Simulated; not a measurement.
LiO: the effect of functional

LiO:

```xyz
2
Lattice="2.5879 0.0000 0.0000 0.0000 2.5879 0.0000 0.0000 0.0000 2.5879" Properties=species:S:1:pos:R:3 pbc="T T T"
O     0.0000    0.0000    0.0000
Li    1.2940    1.2940    1.2940
```

The cell comes from a database or a generator and needn't be the stable form of this composition.

The cell isn't the ideal one: volume scaled by 1.06.

Alike in all runs:

```yaml
Program: an electronic-structure code
Task: single point
Potentials_or_basis: all-electron LAPW, scalar-relativistic
Basis_error_allowed: 0.001 eV/atom
k_mesh: 10 × 10 × 10
Occupations: fermi-dirac, width 0.05 eV
Spin: no spin polarisation
```

```tsv
functional	cutoff	pressure (GPa)
LDA	228 eV (chosen from the basis error)	?
PBEsol	228 eV (chosen from the basis error)	-11.2
r2SCAN	229 eV (chosen from the basis error)	-11.0
```

**Question.** What does the run with functional LDA give?

**Answer.** Pressure -15.4 GPa.

Caveats: an odd number of electrons without spin polarisation forces a metal; a magnetic or distorted state may lie lower.

Wall time of the runs with 2 atoms in the input: LDA single point, 3.9 s; PBEsol single point, 4.2 s; r2SCAN single point, 5.1 s. They ran on one thread of Arm Neoverse V1. Each time covers all that its run computed. The hosts were shared, and the program was a development build.
